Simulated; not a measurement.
# Cu: one cell under several functionals

How much do pressure and electronic structure of Cu hang on the functional? The cell is held and solved under LDA, PBEsol, r²SCAN. Some runs scale the volume too.

Method: DFT, scalar-relativistic, functionals as named in each step.

### 1 The system as given

The structure is cubic, space group Fm-3m (No. 225). Conventional cell: a = 3.615 Å, b = 3.615 Å, c = 3.615 Å, α = 90.00°, β = 90.00°, γ = 90.00°. Around Cu (site symmetry m-3m) lie 12 Cu at 2.56 Å.

As a file:

```
Cu
1.0
     0.00000    1.80750    1.80750
     1.80750    0.00000    1.80750
     1.80750    1.80750    0.00000
Cu
1
Cartesian
  0.0000 0.0000 0.0000
```

### 2 LDA, LAPW

input.yaml reads:

```yaml
crystal:
  lattice:
    - [0.0, 1.8075, 1.8075]
    - [1.8075, 0.0, 1.8075]
    - [1.8075, 1.8075, 0.0]
  atoms:
    - { symbol: Cu, position: [0.0, 0.0, 0.0] }
kpoints:
  mp_grid: { grid: [19, 19, 19] }
  band_path:
    path:
      - [0.0, 0.0, 0.0]
      - [0.5, 0.0, 0.5]
      - [0.625, 0.25, 0.625]
      - [0.375, 0.375, 0.75]
      - [0.0, 0.0, 0.0]
      - [0.5, 0.5, 0.5]
      - [0.5, 0.25, 0.75]
      - [0.5, 0.0, 0.5]
    npoints: 5
scf:
  occupations: { method: fermi_dirac, width: 0.08 }
hamiltonian:
  xc: lda
  pseudopotentials: { kind: all_electron, lapw: { basis_error: 0.00025 } }
output:
  forces: true
  stress: true
  eigenvalues: true
```

On the command line:

```sh
> dft run input.yaml --threads 1 --pin off --max-ram 2048MiB --backend cpu --events-out ev --progress --plain --runs-dir out
```

The log of the run, shortened:

```text
LAPW: plane waves up to 9.457 Å⁻¹, error target 2.5e-4 eV per atom; small_component_spin mean_spin; Cu in spheres of 1.278 Å, 19 of its electrons in bands, Dirac shells []
[...]
Pseudopotentials: kind: all_electron
Pseudopotential: Cu, LAPW, valence charge 19, Koelling and Harmon's equation, gaussian nucleus
Functional definition: SPW92
[...]
Crystal: 1 atoms, lattice volume = 11.810 Å³
Basis set: ecut = 340.7145761760276 eV, 169 PW (Γ), exchange–correlation at level 2
Bands: 14, of which v1, the nominal top of the filled ones, is band 10 counted from 1 (9 counted from 0)
Symmetry: 48 space group operations
Space group: Fm-3m (ITA 225), of the structure as read, at distance tolerance 2.3e-5 Å
k-points: 220 of 6859
[...]
SCF iter   1: F=—  HF=-44965.868658 eV  |F-HF|=—  |Δ(HF+E_count)|=         —  Δρ=4.55e-2  dr2=1.13e-1  ethr=5.92e-4  ⟨swp⟩=2.6  Hψ=22006  notcnv=0
[...]
SCF iter   7: F=-44964.895737 eV  HF=-44964.895737 eV  |F-HF|=4.12e-8  |Δ(HF+E_count)|=   6.18e-9  Δρ=4.45e-6  dr2=1.31e-9  ethr=1.63e-10  ⟨swp⟩=2.9  Hψ=9000  notcnv=0
[...]
NSCF: frozen V_eff on 36 k-points
SCF converged after 7 iterations
Free energy (F): -44964.895737 eV
[...]
E sigma→0 (E₀):  -44964.892083 eV
Entropy (-TS):   -0.007309 eV (-7.309 meV/atom)
Fermi energy:    16.210129 eV
[...]
--- Forces (eV/Å), atoms counted from 1 ---
  atom   1  Cu    -0.00000000     0.00000000    -0.00000000
[...]
--- Stress (GPa, compression-positive) ---
      -12.624335      -0.000000       0.000000
       -0.000000     -12.624335       0.000000
        0.000000       0.000000     -12.624335
  P = ⅓ Tr σ = -12.6243 GPa (-126.243 kbar)
--- Band table (eV; the first three rows and the last of 220) ---
  k-point 0: bands = ["-95.5730", "-53.3314", "-53.3314", "-53.3314", "6.7604", "13.1242", "13.1242", "13.1242", "13.9723", "13.9723", "38.8849", "41.2939", "41.2939", "41.2939"]
[...]
```

Run time: 25 s. Hardware: 1 thread, shared host.

In short: pressure -12.62 GPa; no gap.

### 3 LDA, PAW

Edit input.yaml of step 2 so:

```diff
@@ -24,3 +24,3 @@
   xc: lda
-  pseudopotentials: { kind: all_electron, lapw: { basis_error: 0.00025 } }
+  pseudopotentials: { kind: paw }
 output:
@@ -29 +29,6 @@
   eigenvalues: true
+  efg: { contact_densities: true }
+  write_density: true
+  write_potential: true
+  elf: true
+  volumetric_format: npy
```

On the command line:

```sh
> dft run input.yaml --threads 1 --pin off --max-ram 2048MiB --backend cpu --events-out ev --progress --plain --runs-dir out
```

The log of the run, shortened:

```text
[...]
Pseudopotentials: kind: paw
Pseudopotential: Cu, paw, valence charge 19, recommended cutoff 420 eV (normal)
Functional definition: SPW92
[...]
Crystal: 1 atoms, lattice volume = 11.810 Å³
Basis set: ecut = 420 eV, 259 PW (Γ)
Bands: 14, of which v1, the nominal top of the filled ones, is band 10 counted from 1 (9 counted from 0)
Symmetry: 48 space group operations
Space group: Fm-3m (ITA 225), of the structure as read, at distance tolerance 2.3e-5 Å
k-points: 220 of 6859
[...]
SCF iter   1: F=—  HF=-6555.691815 eV  |F-HF|=—  |Δ(HF+E_count)|=         —  Δρ=2.40e-2  dr2=3.08e-2  ethr=1.77e-3  ⟨swp⟩=5.5  Hψ=15458  notcnv=0
[...]
SCF iter   6: F=-6555.684056 eV  HF=-6555.684056 eV  |F-HF|=2.82e-11  |Δ(HF+E_count)|=  3.46e-11  Δρ=8.17e-7  dr2=3.76e-11  ethr=5.22e-12  ⟨swp⟩=4.8  Hψ=15084  notcnv=0
[...]
NSCF: frozen V_eff on 36 k-points
SCF converged after 6 iterations
Free energy (F): -6555.684056 eV
[...]
E sigma→0 (E₀):  -6555.680404 eV
Entropy (-TS):   -0.007304 eV (-7.304 meV/atom)
Fermi energy:    16.367717 eV
[...]
--- Forces (eV/Å), atoms counted from 1 ---
  atom   1  Cu    -0.00000000    -0.00000000     0.00000000
[...]
--- Stress (GPa, compression-positive) ---
      -12.592466       0.000000      -0.000000
        0.000000     -12.592466      -0.000000
       -0.000000       0.000000     -12.592466
  P = ⅓ Tr σ = -12.5925 GPa (-125.925 kbar)
--- PAW observables at the nuclei: V_zz in 10²¹ V/m², potentials from the cell's mean, atoms counted from 1 ---
  atom   1  Cu V_zz =    +0.000000   η = 0.0000   by run symmetry: forbidden
            electrostatic potential = -3761.234892 V   contact ρ = 146780.252126 e/Å³
--- Band table (eV; the first three rows and the last of 220) ---
  k-point 0: bands = ["-95.4221", "-53.1754", "-53.1754", "-53.1754", "6.9101", "13.2810", "13.2810", "13.2810", "14.1299", "14.1299", "39.0461", "41.3294", "41.3294", "41.3294"]
[...]
```

Run time: 4.2 s. Hardware: 1 thread, shared host.

Read from it: pressure -12.59 GPa; no gap.

### 4 LDA, LAPW, volume × 1.04

input.yaml reads:

```yaml
crystal:
  lattice:
    - [0.0, 1.8312856224, 1.8312856224]
    - [1.8312856224, 0.0, 1.8312856224]
    - [1.8312856224, 1.8312856224, 0.0]
  atoms:
    - { symbol: Cu, position: [0.0, 0.0, 0.0] }
kpoints:
  mp_grid: { grid: [19, 19, 19] }
scf:
  occupations: { method: fermi_dirac, width: 0.08 }
hamiltonian:
  xc: lda
  pseudopotentials: { kind: all_electron, lapw: { basis_error: 0.00025 } }
output:
  forces: true
  stress: true
  eigenvalues: true
```

On the command line:

```sh
> dft run input.yaml --threads 1 --pin off --max-ram 2048MiB --backend cpu --events-out ev --progress --plain --runs-dir out
```

The log of the run, shortened:

```text
LAPW: plane waves up to 9.315 Å⁻¹, error target 2.5e-4 eV per atom; small_component_spin mean_spin; Cu in spheres of 1.295 Å, 19 of its electrons in bands, Dirac shells []
[...]
Pseudopotentials: kind: all_electron
Pseudopotential: Cu, LAPW, valence charge 19, Koelling and Harmon's equation, gaussian nucleus
Functional definition: SPW92
[...]
Crystal: 1 atoms, lattice volume = 12.283 Å³
Basis set: ecut = 330.6102311869627 eV, 169 PW (Γ), exchange–correlation at level 2
Bands: 14, of which v1, the nominal top of the filled ones, is band 10 counted from 1 (9 counted from 0)
Symmetry: 48 space group operations
Space group: Fm-3m (ITA 225), of the structure as read, at distance tolerance 2.3e-5 Å
k-points: 220 of 6859
[...]
SCF iter   1: F=—  HF=-44965.806182 eV  |F-HF|=—  |Δ(HF+E_count)|=         —  Δρ=4.33e-2  dr2=1.09e-1  ethr=5.74e-4  ⟨swp⟩=2.6  Hψ=22017  notcnv=0
[...]
SCF iter   7: F=-44964.851906 eV  HF=-44964.851906 eV  |F-HF|=5.27e-8  |Δ(HF+E_count)|=   2.58e-7  Δρ=4.80e-6  dr2=1.66e-9  ethr=4.46e-10  ⟨swp⟩=2.7  Hψ=8619  notcnv=0
[...]
SCF converged after 7 iterations
Free energy (F): -44964.851906 eV
[...]
E sigma→0 (E₀):  -44964.848071 eV
Entropy (-TS):   -0.007669 eV (-7.669 meV/atom)
Fermi energy:    15.383393 eV
[...]
--- Forces (eV/Å), atoms counted from 1 ---
  atom   1  Cu    -0.00000000    -0.00000000    -0.00000000
[...]
--- Stress (GPa, compression-positive) ---
      -16.908876      -0.000000      -0.000000
       -0.000000     -16.908876      -0.000000
       -0.000000      -0.000000     -16.908876
  P = ⅓ Tr σ = -16.9089 GPa (-169.089 kbar)
--- Band table (eV; the first three rows and the last of 220) ---
  k-point 0: bands = ["-96.2975", "-54.0651", "-54.0651", "-54.0651", "6.2381", "12.4231", "12.4231", "12.4231", "13.2213", "13.2213", "37.7508", "39.8512", "39.8512", "39.8512"]
[...]
```

Run time: 22 s. Hardware: 1 thread, shared host.

Read from it: pressure -16.91 GPa; no gap.

### 5 LDA, PAW, volume × 1.04

Edit input.yaml of step 4 so:

```diff
@@ -13,3 +13,3 @@
   xc: lda
-  pseudopotentials: { kind: all_electron, lapw: { basis_error: 0.00025 } }
+  pseudopotentials: { kind: paw }
 output:
@@ -18 +18,6 @@
   eigenvalues: true
+  efg: { contact_densities: true }
+  write_density: true
+  write_potential: true
+  elf: true
+  volumetric_format: npy
```

On the command line:

```sh
> dft run input.yaml --threads 1 --pin off --max-ram 2048MiB --backend cpu --events-out ev --progress --plain --runs-dir out
```

The log of the run, shortened:

```text
[...]
Pseudopotentials: kind: paw
Pseudopotential: Cu, paw, valence charge 19, recommended cutoff 420 eV (normal)
Functional definition: SPW92
[...]
Crystal: 1 atoms, lattice volume = 12.283 Å³
Basis set: ecut = 420 eV, 259 PW (Γ)
Bands: 14, of which v1, the nominal top of the filled ones, is band 10 counted from 1 (9 counted from 0)
Symmetry: 48 space group operations
Space group: Fm-3m (ITA 225), of the structure as read, at distance tolerance 2.3e-5 Å
k-points: 220 of 6859
[...]
SCF iter   1: F=—  HF=-6555.648352 eV  |F-HF|=—  |Δ(HF+E_count)|=         —  Δρ=2.42e-2  dr2=3.31e-2  ethr=1.77e-3  ⟨swp⟩=5.4  Hψ=15406  notcnv=0
[...]
SCF iter   6: F=-6555.640307 eV  HF=-6555.640307 eV  |F-HF|=1.82e-12  |Δ(HF+E_count)|=  9.91e-10  Δρ=3.20e-7  dr2=5.27e-12  ethr=5.71e-12  ⟨swp⟩=4.6  Hψ=15755  notcnv=0
[...]
SCF converged after 6 iterations
Free energy (F): -6555.640307 eV
[...]
E sigma→0 (E₀):  -6555.636474 eV
Entropy (-TS):   -0.007664 eV (-7.664 meV/atom)
Fermi energy:    15.533409 eV
[...]
--- Forces (eV/Å), atoms counted from 1 ---
  atom   1  Cu     0.00000000    -0.00000000    -0.00000000
[...]
--- Stress (GPa, compression-positive) ---
      -16.885518      -0.000000       0.000000
        0.000000     -16.885518       0.000000
       -0.000000       0.000000     -16.885518
  P = ⅓ Tr σ = -16.8855 GPa (-168.855 kbar)
--- PAW observables at the nuclei: V_zz in 10²¹ V/m², potentials from the cell's mean, atoms counted from 1 ---
  atom   1  Cu V_zz =    -0.000000   η = 0.0000   by run symmetry: forbidden
            electrostatic potential = -3760.476717 V   contact ρ = 146778.977844 e/Å³
--- Band table (eV; the first three rows and the last of 220) ---
  k-point 0: bands = ["-96.1542", "-53.9166", "-53.9166", "-53.9166", "6.3808", "12.5726", "12.5726", "12.5726", "13.3714", "13.3714", "37.9044", "39.8863", "39.8863", "39.8863"]
[...]
```

Wall time 4.4 s (1 thread, shared host).

Read from it: pressure -16.89 GPa; no gap.

### 6 PBEsol, LAPW

input.yaml reads:

```yaml
crystal:
  lattice:
    - [0.0, 1.8075, 1.8075]
    - [1.8075, 0.0, 1.8075]
    - [1.8075, 1.8075, 0.0]
  atoms:
    - { symbol: Cu, position: [0.0, 0.0, 0.0] }
kpoints:
  mp_grid: { grid: [19, 19, 19] }
  band_path:
    path:
      - [0.0, 0.0, 0.0]
      - [0.5, 0.0, 0.5]
      - [0.625, 0.25, 0.625]
      - [0.375, 0.375, 0.75]
      - [0.0, 0.0, 0.0]
      - [0.5, 0.5, 0.5]
      - [0.5, 0.25, 0.75]
      - [0.5, 0.0, 0.5]
    npoints: 5
scf:
  occupations: { method: fermi_dirac, width: 0.08 }
hamiltonian:
  xc: pbesol
  pseudopotentials: { kind: all_electron, lapw: { basis_error: 0.00025 } }
output:
  forces: true
  stress: true
  eigenvalues: true
```

On the command line:

```sh
> dft run input.yaml --threads 1 --pin off --max-ram 2048MiB --backend cpu --events-out ev --progress --plain --runs-dir out
```

The log of the run, shortened:

```text
LAPW: plane waves up to 9.455 Å⁻¹, error target 2.5e-4 eV per atom; small_component_spin mean_spin; Cu in spheres of 1.278 Å, 19 of its electrons in bands, Dirac shells []
[...]
Pseudopotentials: kind: all_electron
Pseudopotential: Cu, LAPW, valence charge 19, Koelling and Harmon's equation, gaussian nucleus
Functional definition: PBEsol
[...]
Crystal: 1 atoms, lattice volume = 11.810 Å³
Basis set: ecut = 340.61792429879046 eV, 169 PW (Γ), exchange–correlation at level 2
Bands: 14, of which v1, the nominal top of the filled ones, is band 10 counted from 1 (9 counted from 0)
Symmetry: 48 space group operations
Space group: Fm-3m (ITA 225), of the structure as read, at distance tolerance 2.3e-5 Å
k-points: 220 of 6859
[...]
SCF iter   1: F=—  HF=-44998.874705 eV  |F-HF|=—  |Δ(HF+E_count)|=         —  Δρ=4.72e-2  dr2=1.22e-1  ethr=6.43e-4  ⟨swp⟩=2.6  Hψ=21984  notcnv=0
[...]
SCF iter   7: F=-44997.890347 eV  HF=-44997.890347 eV  |F-HF|=4.05e-8  |Δ(HF+E_count)|=   5.93e-8  Δρ=4.48e-6  dr2=1.33e-9  ethr=1.35e-10  ⟨swp⟩=3.0  Hψ=9127  notcnv=0
[...]
NSCF: frozen V_eff on 36 k-points
SCF converged after 7 iterations
Free energy (F): -44997.890347 eV
[...]
E sigma→0 (E₀):  -44997.886711 eV
Entropy (-TS):   -0.007271 eV (-7.271 meV/atom)
Fermi energy:    16.458448 eV
[...]
--- Forces (eV/Å), atoms counted from 1 ---
  atom   1  Cu    -0.00000000    -0.00000000    -0.00000000
[...]
--- Stress (GPa, compression-positive) ---
       -6.540634      -0.000000      -0.000000
       -0.000000      -6.540634       0.000000
       -0.000000       0.000000      -6.540634
  P = ⅓ Tr σ = -6.5406 GPa (-65.406 kbar)
--- Band table (eV; the first three rows and the last of 220) ---
  k-point 0: bands = ["-95.8342", "-53.2998", "-53.2998", "-53.2998", "6.9820", "13.4153", "13.4153", "13.4153", "14.2579", "14.2579", "39.0027", "41.5910", "41.5910", "41.5910"]
[...]
```

Wall time 26 s (1 thread, shared host).

In short: pressure -6.54 GPa; no gap.

[end of part 1 of 2]
